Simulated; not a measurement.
TlCl under changes of volume

One of the cells (28.179 Å³/atom); the others are scaled copies at fixed shape and fractional positions:

```
Tl Cl
1.0
     3.83400    0.00000    0.00000
     0.00000    3.83400    0.00000
     0.00000    0.00000    3.83400
Tl Cl
1 1
Direct
  0.00000 0.00000 0.00000
  0.50000 0.50000 0.50000
```

| Property | Result |
| --- | --- |
| Program | unnamed code |
| Functional | PBEsol |
| Potentials or basis | all-electron LAPW, scalar-relativistic |
| Cutoff | 157 eV (chosen from the basis error) |
| Basis error allowed | 0.0005 eV/atom |
| k mesh | 7 × 7 × 7 |
| Occupations | fermi-dirac, width 0.05 eV |
| Spin | no spin polarisation |

```tsv
volume (Å³/atom)	energy over the lowest point (meV/atom)	pressure (GPa)	gap on the mesh (eV)
26.488	?	?	?
27.052	0.00	-0.3	2.36
27.615	2.07	-0.9	2.39
28.179	5.98	-1.3	2.42
28.743	11.48	-1.8	2.44
29.306	18.40	-2.1	2.47
29.870	26.54	-2.5	2.49
```

Task: What does the run at 26.488 Å³/atom give?

Result: Energy over the lowest point 0.01 meV/atom; pressure 0.3 GPa; gap on the mesh 2.33 eV.

Worked out: A Birch-Murnaghan fit of order 3 (a polynomial in V^(-2/3)) to the other rows has its minimum at 26.77 Å³/atom, just outside them, with B0 = V·E''(V) = 30 GPa and B' = 5.2. It gives 0.01 meV/atom at 26.488 Å³/atom, against the run's 0.01, and -dE/dV = 0.3 GPa, against 0.3. A straight line through the other rows of the gap, of slope 1.31 eV per unit of ln V (its deformation potential), extrapolates to 2.33 eV, against the run's 2.33.

Energies are extrapolated to zero smearing.

Caveats: spin-orbit coupling is left out, which as a rule narrows the gap of such compounds by several tenths of an eV; an odd mesh through Γ misses points on the zone boundary, where band edges often lie.

Run times: 7 timed runs behind this (PBEsol single point; inputs of 2 atoms) took 6.2 to 6.3 s of wall time each (median 6.2 s), on one thread of Arm Neoverse V2. Launch command: `dft run input.yaml --threads 1 --pin off --max-ram 3072MiB --backend cpu --events-out ev --progress --plain --runs-dir out`. The hosts were shared with other jobs. The program was a development build.
